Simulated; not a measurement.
## NaBi under changes of volume

One of the cells (28.218 Å³/atom); the others are scaled copies at fixed shape and fractional positions:

```
Bi Na
1.0
     3.40520    0.00000    0.00000
     0.00000    3.40520    0.00000
     0.00000    0.00000    4.86714
Bi Na
1 1
Cartesian
  0.0000 0.0000 0.0000
  1.7026 1.7026 2.4336
```

The cell is a database's computed one.

```yaml
Program: an electronic-structure code
Functional: rPW86-PBE
Potentials_or_basis: built-in PAW
Cutoff: "420 eV (not typed: the program's choice for these potentials)"
k_mesh: 8 × 8 × 6
Occupations: fermi-dirac, width 0.05 eV
Spin: no spin polarisation
```

```tsv
volume (Å³/atom)	energy over the lowest point (meV/atom)	pressure (GPa)
26.525	53.99	5.1
27.090	37.85	4.1
27.654	24.97	3.2
28.218	15.01	2.4
28.783	?	?
29.347	2.77	1.1
29.911	0.00	0.5
```

Task: What does the run at 28.783 Å³/atom give?

Result: Energy over the lowest point 7.70 meV/atom; pressure 1.7 GPa.

Worked out: A Birch-Murnaghan fit of order 3 (a polynomial in V^(-2/3)) to the other rows has its minimum at 30.44 Å³/atom, just outside them, with B0 = V·E''(V) = 27 GPa and B' = 4.3 at fixed shape and positions, which overstates the stiffness. It gives 7.69 meV/atom at 28.783 Å³/atom, against the run's 7.70, and -dE/dV = 1.7 GPa, against 1.7.

Energies are extrapolated to zero smearing.

Caveats: the PAW data sets come from PBE, with cores solved anew for the run's functional, which leaves a small shift of forces and pressure.

Timing: 7 timed runs behind this (rPW86-PBE single point; inputs of 2 atoms) took 0.89 to 1.2 s of wall time each (median 0.94 s), on 2 threads of Intel Xeon Platinum 8581C (Emerald Rapids). Launch command: `dft run input.yaml --threads 2 --pin off --max-ram 5120MiB --backend cpu --events-out ev --progress --plain --runs-dir out`. The hosts were shared, and the program was a development build.
